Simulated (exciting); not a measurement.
Crystal: Si.

```
Si
1.0
     0.00000    2.72185    2.72185
     2.72185    0.00000    2.72185
     2.72185    2.72185    0.00000
Si
2
Direct
  0.50000 0.50000 0.50000
  0.75000 0.75000 0.75000
```

Base run:

```yaml
Program: exciting sodium
Functional: RPBE
Potentials_or_basis: all-electron LAPW+lo, shipped species files, valence relativity iora*
rgkmax: 7.5
k_mesh: 8 × 8 × 8
Occupations: fermi-dirac, width 0.05 eV
Spin: no spin polarisation
```

Its results: band gap on the k mesh 0.69 eV, indirect (least direct gap 2.56 eV).

The run is repeated on the same cell with these changes: functional from RPBE to LDA. What comes out?

Band gap on the k mesh 0.53 eV, indirect (least direct gap 2.53 eV).

A k mesh can miss the band edges.

Wall time of the runs with 2 atoms in the input: RPBE band structure, 40 s; LDA band structure, 50 s. They ran on one thread of Arm Neoverse V1. Each time covers all that its run computed. The hosts were shared with other jobs.
